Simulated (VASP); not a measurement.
# AlP (F-43m) in VASP: further runs

AlP is run at these levels: PBE, LDA; tasks: single point.

Everything below comes from runs of VASP 6.6.1. Logs are shortened: lines on timing, memory, paths and dates and some standing lists are left out, and cuts for length are marked.

**The experiment to reproduce.**

A printed reference work, data compilation reports, for a bulk crystal of AlP at 4.2 K: band gap 2.505 eV (indirect).

How close the calculation comes is told below.

## 1. The cell of the first run

The structure is cubic, space group F-43m (No. 216). Conventional cell: a = 5.487 Å, b = 5.487 Å, c = 5.487 Å, α = 90.00°, β = 90.00°, γ = 90.00°. Within 3.1 Å of P (site symmetry -43m) lie 4 Al at 2.38 Å. Al (site symmetry -43m) has 4 P at 2.38 Å within 3.1 Å.

## 2. Single point, PBE

File INCAR:

```
SYSTEM = AlP
PREC = Accurate ; ENCUT = 500
EDIFF = 1E-6 ; ISMEAR = -1
SIGMA = 0.05 ; LREAL = .False.
LASPH = .True. ; NELM = 120
ALGO = Normal ; ISIF = 2
LWAVE = .False. ; LCHARG = .True.
GGA = PE ; LELF = .True.
LVHAR = .True. ; NBANDS = 11
GGA_COMPAT = .False.
```

File KPOINTS:

```
regular mesh
0
Gamma
  8 8 8
  0 0 0
```

File POSCAR:

```
AlP
1.0
    0.0000000000      2.7435501949      2.7435501949
    2.7435501949      0.0000000000      2.7435501949
    2.7435501949      2.7435501949      0.0000000000
P Al
1 1
Direct
    0.7500000000      0.7500000000      0.7500000000
    0.0000000000      0.0000000000      0.0000000000
```

Potentials or basis: VASP PAW PBE potentials, release 64 (P, Al).

Command:

```bash
$ cat potpaw_PBE.64/P/POTCAR potpaw_PBE.64/Al/POTCAR > POTCAR
$ mpirun -np 1 vasp_std > vasp.out
```

OUTCAR:

```text
SYSTEM = AlP
   PREC = Accurate
   ENCUT = 500
   EDIFF = 1E-6
   ISMEAR = -1
   LREAL = .False.
   LASPH = .True.
   NELM = 120
   ISIF = 2
   GGA = PE

 ion  position               nearest neighbor table
   1  0.750  0.750  0.750-   2 2.38   2 2.38   2 2.38   2 2.38
   2  0.000  0.000  0.000-   1 2.38   1 2.38   1 2.38   1 2.38

  LATTYP: Found a face centered cubic cell.
 ALAT       =     5.4871003898

  Lattice vectors:

 A1 = (   0.0000000000,   2.7435501949,   2.7435501949)
 A2 = (   2.7435501949,   0.0000000000,   2.7435501949)
 A3 = (   2.7435501949,   2.7435501949,   0.0000000000)

Analysis of symmetry for initial positions (statically):
=====================================================================
 Subroutine PRICEL returns:
 Original cell was already a primitive cell.

 Routine SETGRP: Setting up the symmetry group for a
 face centered cubic supercell.

 Subroutine GETGRP returns: Found 24 space group operations
 (whereof 24 operations were pure point group operations)
 out of a pool of 48 trial point group operations.

The static configuration has the point symmetry T_d .

Analysis of symmetry for dynamics (positions and initial velocities):
=====================================================================
 Subroutine PRICEL returns:
 Original cell was already a primitive cell.

 Routine SETGRP: Setting up the symmetry group for a
 face centered cubic supercell.

 Subroutine GETGRP returns: Found 24 space group operations
 (whereof 24 operations were pure point group operations)
 out of a pool of 48 trial point group operations.

The dynamic configuration has the point symmetry T_d .

 Subroutine INISYM returns: Found 24 space group operations
 (whereof 24 operations are pure point group operations),
 and found     1 'primitive' translations

----------------------------------------------------------------------------------------

                                     Primitive cell

  volume of cell :      41.3018

  direct lattice vectors                    reciprocal lattice vectors
     0.000000000  2.743550195  2.743550195    -0.182245618  0.182245618  0.182245618
     2.743550195  0.000000000  2.743550195     0.182245618 -0.182245618  0.182245618
     2.743550195  2.743550195  0.000000000     0.182245618  0.182245618 -0.182245618

  length of vectors
     3.879965895  3.879965895  3.879965895     0.315658669  0.315658669  0.315658669

  position of ions in fractional coordinates (direct lattice)
     0.750000000  0.750000000  0.750000000
     0.000000000  0.000000000  0.000000000

  ion indices of the primitive-cell ions
   primitive index   ion index
                 1           1
                 2           2

----------------------------------------------------------------------------------------

 KPOINTS: regular mesh

Automatic generation of k-mesh.
 Grid dimensions read from file:
 generate k-points for:    8    8    8

 Generating k-lattice:

  Cartesian coordinates                     Fractional coordinates (reciprocal lattice)
    -0.022780702  0.022780702  0.022780702     0.125000000  0.000000000  0.000000000
     0.022780702 -0.022780702  0.022780702     0.000000000  0.125000000  0.000000000
     0.022780702  0.022780702 -0.022780702     0.000000000  0.000000000  0.125000000

  Length of vectors
     0.039457334  0.039457334  0.039457334

  Shift w.r.t. Gamma in fractional coordinates (k-lattice)
     0.000000000  0.000000000  0.000000000

 Subroutine IBZKPT returns following result:
 ===========================================

 Found     29 irreducible k-points:

 Following reciprocal coordinates:
            Coordinates               Weight
  0.000000  0.000000  0.000000      1.000000
  0.125000  0.000000  0.000000      8.000000
  0.250000  0.000000  0.000000      8.000000
  0.375000  0.000000  0.000000      8.000000
  0.500000  0.000000  0.000000      4.000000
  0.125000  0.125000  0.000000      6.000000
[... 16 lines left out ...]
  0.500000  0.250000  0.125000     48.000000
 -0.375000  0.250000  0.125000     24.000000
 [... further k-points ...]
   k-points           NKPTS =     29   k-points in BZ     NKDIM =     29   number of bands    NBANDS=     11
   number of dos      NEDOS =    301   number of ions     NIONS =      2
   total plane-waves  NPLWV =  21952
   dimension x,y,z NGX =    28 NGY =   28 NGZ =   28
   dimension x,y,z NGXF=    56 NGYF=   56 NGZF=   56
   ions per type =               1   1
   NGX,Y,Z   is equivalent  to a cutoff of  12.00, 12.00, 12.00 a.u.
   NGXF,Y,Z  is equivalent  to a cutoff of  23.99, 23.99, 23.99 a.u.
 SYSTEM =  AlP
   PREC   = accura    normal or accurate (medium, high low for compatibility)
   ISTART =      0    job   : 0-new  1-cont  2-samecut
   ICHARG =      2    charge: 1-file 2-atom 10-const
   ISPIN  =      1    spin polarized calculation?
   LNONCOLLINEAR =      F non collinear calculations
   LSORBIT =      F    spin-orbit coupling
   LASPH  =      T    aspherical Exc in radial PAW
   ENCUT  =  500.0 eV  36.75 Ry    6.06 a.u.   7.07  7.07  7.07*2*pi/ulx,y,z
   NELM   =    120;   NELMIN=  2; NELMDL= -5     # of ELM steps
   EDIFF  = 0.1E-05   stopping-criterion for ELM
   LREAL  =      F    real-space projection
   EDIFFG = 0.1E-04   stopping-criterion for IOM
   NSW    =      0    number of steps for IOM
   IBRION =     -1    ionic relax: 0-MD 1-quasi-New 2-CG
   NFREE  =      0    steps in history (QN), initial steepest desc. (CG)
   ISIF   =      2    stress and relaxation
   ISYM   =      2    0-nonsym 1-usesym 2-fastsym
   POTIM  = 0.5000    time-step for ionic-motion
   TEBEG  =    0.0;   TEEND  =   0.0 temperature during run
   PSTRESS=    0.0 pullay stress
   NELECT =       8.0000    total number of electrons
   NUPDOWN=      -1.0000    fix difference up-down
   EMIN   =  10.00;   EMAX   =-10.00  energy-range for DOS
   EFERMI =   0.00;   METHOD = LEGACY
   ISMEAR =    -1;   SIGMA  =   0.05  broadening in eV -4-tet -1-fermi 0-gaus
   EFERMI_NEDOS =   21; number of points for ismear=-14 and -15
   IALGO  =     38    algorithm
   IMIX   =      4    mixing-type and parameters
     AMIX     =   0.40;   BMIX     =  1.00
     AMIX_MAG =   1.60;   BMIX_MAG =  1.00
  volume/ion in A,a.u.               =      20.65       139.36
  Fermi-wavevector in a.u.,A,eV,Ry     =   0.947215  1.789977 12.207369  0.897216
  Thomas-Fermi vector in A             =   2.075287
   LORBIT       =      0    0 simple, 1 ext, 2 COOP (PROOUT), +10 PAW based schemes
   GGA     = PE    functional components
   LHFCALC =     F    Hartree Fock is set to
   AEXX    =    0.0000 exact exchange contribution
   IVDW    =     0    specifies the selected vdW correction
   LEPSILON=     F    determine dielectric tensor
   LRPA    =     F    only Hartree local field effects (RPA)
 non-spin polarized calculation
  energy-cutoff  :      500.00
  volume of cell :       41.30
 maximum number of plane-waves:      1067
   NGX = 15   NGY = 15   NGZ = 15

 number of electron       8.0000001 magnetization

 Free energy of the ion-electron system (eV)
  ---------------------------------------------------
  ext. energy  EPLUGINS =         0.00000000
  ---------------------------------------------------
  free energy    TOTEN  =       -10.37561423 eV

  energy without entropy =      -10.37561423  energy(sigma->0) =      -10.37561423

 E-fermi :   5.2593     XC(G=0):  -9.1512

 val. band max:        4.4452753080   @ k =   0.0000   0.0000   0.0000
 cond. band min:       6.0537767130   @ k =   0.5000   0.5000   0.0000
 fundamental gap:      1.6085014051
 Fermi energy:         5.2593010158

 k-point     1 :       0.0000    0.0000    0.0000
  band No.  band energies     occupation
      1      -6.9755      2.00000
      2       4.4453      2.00000
      3       4.4453      2.00000
      4       4.4453      2.00000
      5       7.6242      0.00000
      6       8.9860      0.00000
      7       8.9860      0.00000
      8       8.9860      0.00000
      9      13.2632      0.00000
     10      13.2632      0.00000
     11      14.6329      0.00000

 k-point     2 :       0.1250    0.0000    0.0000
  band No.  band energies     occupation
      1      -6.8060      2.00000
      2       3.2271      2.00000
      3       4.2992      2.00000
      4       4.2992      2.00000
      5       8.0711      0.00000
      6       9.2656      0.00000
      7       9.2656      0.00000
      8       9.4779      0.00000
      9      12.7805      0.00000
     10      12.7805      0.00000
     11      15.2778      0.00000

 k-point     3 :       0.2500    0.0000    0.0000
  band No.  band energies     occupation
      1      -6.3298      2.00000
      2       1.2987      2.00000
      3       4.0084      2.00000
      4       4.0084      2.00000
      5       7.7134      0.00000
      6       9.5739      0.00000
      7       9.5739      0.00000
      8      11.2865      0.00000
      9      12.7545      0.00000
     10      12.7545      0.00000
     11      14.7630      0.00000

 k-point     4 :       0.3750    0.0000    0.0000
  band No.  band energies     occupation
      1      -5.6921      2.00000
      2      -0.3185      2.00000
      3       3.7753      2.00000
      4       3.7753      2.00000
      5       7.3402      0.00000
      6       9.3984      0.00000
      7       9.3984      0.00000
      8      12.5536      0.00000
      9      14.1239      0.00000
     10      14.1239      0.00000
     11      14.9898      0.00000
[... 239 lines left out ...]
 k-point    22 :       0.3750    0.2500    0.1250
  band No.  band energies     occupation
      1      -5.9270      2.00000
      2       0.9697      2.00000
      3       2.5803      2.00000
      4       3.5443      2.00000
      5       8.2874      0.00000
      6       9.2240      0.00000
      7       9.8759      0.00000
      8      11.2100      0.00000
      9      12.7434      0.00000
     10      15.1704      0.00000
     11      17.2587      0.00000

 k-point    23 :       0.5000    0.2500    0.1250
  band No.  band energies     occupation
      1      -5.3439      2.00000
      2      -0.1219      2.00000
      3       2.0202      2.00000
      4       3.1686      2.00000
      5       8.3844      0.00000
      6       9.2159      0.00000
      7      10.4463      0.00000
      8      11.5119      0.00000
      9      13.8637      0.00000
     10      15.7077      0.00000
     11      17.1979      0.00000

 k-point    24 :      -0.3750    0.2500    0.1250
  band No.  band energies     occupation
      1      -5.0266      2.00000
      2      -0.6684      2.00000
      3       1.8853      2.00000
      4       2.9851      2.00000
      5       8.3794      0.00000
      6       8.9585      0.00000
      7      11.2887      0.00000
      8      12.1031      0.00000
      9      13.3804      0.00000
     10      15.8497      0.00000
     11      17.0826      0.00000

 [... further k-points ...]

------------------------ aborting loop because EDIFF is reached ----------------------------------------

  FORCE on cell =-STRESS in cart. coord.  units (eV):
  Direction    XX          YY          ZZ          XY          YZ          ZX
  --------------------------------------------------------------------------------------
  -------------------------------------------------------------------------------------
  Total        0.2215785      0.2215785      0.2215785     -0.0000000      0.0000000     -0.0000000
  in kB        8.5954687      8.5954687      8.5954687     -0.0000000      0.0000000     -0.0000000
  external PRESSURE =       8.5954687 kB  Pullay stress =       0.0000000 kB

 VOLUME and BASIS-vectors are now :
 -----------------------------------------------------------------------------
  energy-cutoff  :      500.00
  volume of cell :       41.30
      direct lattice vectors                 reciprocal lattice vectors
     0.000000000  2.743550195  2.743550195    -0.182245618  0.182245618  0.182245618
     2.743550195  0.000000000  2.743550195     0.182245618 -0.182245618  0.182245618
     2.743550195  2.743550195  0.000000000     0.182245618  0.182245618 -0.182245618

 POSITION                                       TOTAL-FORCE (eV/Angst)
 -----------------------------------------------------------------------------------
      4.11533      4.11533      4.11533         0.000000      0.000000      0.000000
      0.00000      0.00000      0.00000        -0.000000     -0.000000     -0.000000
 -----------------------------------------------------------------------------------
    total drift:                                0.000000      0.000000      0.000000

  FREE ENERGIE OF THE ION-ELECTRON SYSTEM (eV)
  ---------------------------------------------------
  free  energy   TOTEN  =       -10.3756142287 eV

  energy  without entropy=      -10.3756142261  energy(sigma->0) =      -10.37561423
```

Wall time 9.1 s (1 thread of Intel Xeon Platinum 8375C at 2.90GHz (Ice Lake), shared host); peak memory 0.15 GiB.

What came out:

* Free energy: -10.3756 eV
* Pressure: 0.9 GPa
* Band gap on the k mesh: 1.61 eV, indirect (least direct gap 3.18 eV)

## 3. Single point, LDA

This run uses another cell than the first one, of 21.06 Å³/atom, 1.020 times its volume.

File INCAR:

```
SYSTEM = AlP
ALGO = Normal
EDIFF = 1E-6
ENCUT = 500
GGA = CA
GGA_COMPAT = .FALSE.
ISIF = 2
ISMEAR = -1
LASPH = .TRUE.
LCHARG = .FALSE.
LREAL = .FALSE.
LWAVE = .FALSE.
NBANDS = 11
NELM = 120
PREC = Accurate
SIGMA = 0.05
```

File KPOINTS:

```
k-points
0
G
  8 8 8
  0 0 0
```

File POSCAR:

```
AlP
1.0
    0.0000000000      2.7613659551      2.7613659551
    2.7613659551      0.0000000000      2.7613659551
    2.7613659551      2.7613659551      0.0000000000
P Al
1 1
Direct
    0.7500000000      0.7500000000      0.7500000000
    0.0000000000      0.0000000000      0.0000000000
```

Potentials or basis: VASP PAW LDA potentials, release 64 (P, Al).

Command:

```bash
$ cat potpaw_LDA.64/P/POTCAR potpaw_LDA.64/Al/POTCAR > POTCAR
$ mpirun -np 1 vasp_std > vasp.out
```

OUTCAR:

```text
SYSTEM = AlP
   EDIFF = 1E-6
   ENCUT = 500
   GGA = CA
   ISIF = 2
   ISMEAR = -1
   LASPH = .TRUE.
   LREAL = .FALSE.
   NELM = 120
   PREC = Accurate

 ion  position               nearest neighbor table
   1  0.750  0.750  0.750-   2 2.39   2 2.39   2 2.39   2 2.39
   2  0.000  0.000  0.000-   1 2.39   1 2.39   1 2.39   1 2.39

  LATTYP: Found a face centered cubic cell.
 ALAT       =     5.5227319102

  Lattice vectors:

 A1 = (   0.0000000000,   2.7613659551,   2.7613659551)
[... 521 lines left out ...]
------------------------ aborting loop because EDIFF is reached ----------------------------------------

  FORCE on cell =-STRESS in cart. coord.  units (eV):
  Direction    XX          YY          ZZ          XY          YZ          ZX
  --------------------------------------------------------------------------------------
  -------------------------------------------------------------------------------------
  Total       -1.0315219     -1.0315219     -1.0315219      0.0000000     -0.0000000     -0.0000000
  in kB      -39.2452549    -39.2452549    -39.2452549      0.0000000     -0.0000000     -0.0000000
  external PRESSURE =     -39.2452549 kB  Pullay stress =       0.0000000 kB

 VOLUME and BASIS-vectors are now :
 -----------------------------------------------------------------------------
  energy-cutoff  :      500.00
  volume of cell :       42.11
      direct lattice vectors                 reciprocal lattice vectors
     0.000000000  2.761365955  2.761365955    -0.181069807  0.181069807  0.181069807
     2.761365955  0.000000000  2.761365955     0.181069807 -0.181069807  0.181069807
     2.761365955  2.761365955  0.000000000     0.181069807  0.181069807 -0.181069807

 POSITION                                       TOTAL-FORCE (eV/Angst)
 -----------------------------------------------------------------------------------
      4.14205      4.14205      4.14205        -0.000000     -0.000000     -0.000000
      0.00000      0.00000      0.00000         0.000000      0.000000      0.000000
 -----------------------------------------------------------------------------------
    total drift:                                0.000000      0.000000     -0.000000

  FREE ENERGIE OF THE ION-ELECTRON SYSTEM (eV)
  ---------------------------------------------------
  free  energy   TOTEN  =       -11.3872981542 eV

  energy  without entropy=      -11.3872981472  energy(sigma->0) =      -11.38729815
```

OSZICAR:

```text
N       E                     dE             d eps       ncg     rms          rms(c)
DAV:   1     0.865924132314E+01    0.86592E+01   -0.28914E+03   638   0.523E+02
DAV:   2    -0.109760291698E+02   -0.19635E+02   -0.18719E+02   809   0.846E+01
DAV:   3    -0.117976308337E+02   -0.82160E+00   -0.82030E+00   818   0.167E+01
DAV:   4    -0.118033339242E+02   -0.57031E-02   -0.57026E-02   784   0.166E+00
DAV:   5    -0.118034131910E+02   -0.79267E-04   -0.79266E-04   823   0.191E-01    0.448E+00
DAV:   6    -0.114518144601E+02    0.35160E+00   -0.70830E-01   730   0.303E+00    0.276E+00
DAV:   7    -0.113927369572E+02    0.59078E-01   -0.20612E-01   785   0.177E+00    0.139E+00
DAV:   8    -0.113874412490E+02    0.52957E-02   -0.16454E-02   722   0.586E-01    0.194E-01
DAV:   9    -0.113872785631E+02    0.16269E-03   -0.11759E-03   748   0.172E-01    0.673E-02
DAV:  10    -0.113872950662E+02   -0.16503E-04   -0.43475E-05   761   0.339E-02    0.202E-02
DAV:  11    -0.113872983262E+02   -0.32601E-05   -0.54217E-06   745   0.128E-02    0.104E-02
DAV:  12    -0.113872981542E+02    0.17202E-06   -0.88907E-07   463   0.408E-03
   1 F= -.11387298E+02 E0= -.11387298E+02  d E =-.700477E-08
```

stdout:

```text
POSCAR found type information on POSCAR P Al
 POSCAR found :  2 types and       2 ions
 scaLAPACK will be used
 LDA part: xc-table for (Slater(with rela. corr.)+CA(PZ))
 , standard interpolation
 POSCAR, INCAR and KPOINTS ok, starting setup
 FFT: planning ... GRIDC
 FFT: planning ... GRID_SOFT
 FFT: planning ... GRID
 WAVECAR not read
 entering main loop
```

Run time: 7.7 s. Hardware: 1 thread of Intel Xeon Platinum 8375C at 2.90GHz (Ice Lake), shared host; peak memory 0.13 GiB.

Results:

| Item | Value |
| --- | --- |
| Free energy | -11.3873 eV |
| Pressure | -3.9 GPa |
| Band gap on the k mesh | 1.50 eV, indirect (least direct gap 2.83 eV) |

Levels at points of the mesh, in eV from the valence-band top:
```tsv
k point	band 1	band 2	band 3	band 4	band 5	band 6	band 7	band 8	band 9
(0.00, 0.00, 0.00)	-11.31	0.00	0.00	0.00	2.83	4.42	4.42	4.42	8.77
(0.50, 0.00, 0.00)	-9.70	-5.43	-0.75	-0.75	2.54	4.72	4.72	7.97	11.29
(0.50, 0.50, 0.00)	-9.06	-5.24	-2.05	-2.05	1.50	2.34	10.60	10.60	11.45
```

A k mesh can miss the band edges.

## 4. Comparison with measurements

Step 2. Measured gap of AlP: 2.505 eV (indirect; 4.2 K; a printed reference work, data compilation). This calculation gives 1.61 eV (-0.90 eV). The value is that of PBE on a finite k mesh, which can miss the band edges, without temperature or zero-point motion. Semilocal functionals fall short of measured gaps as a rule.
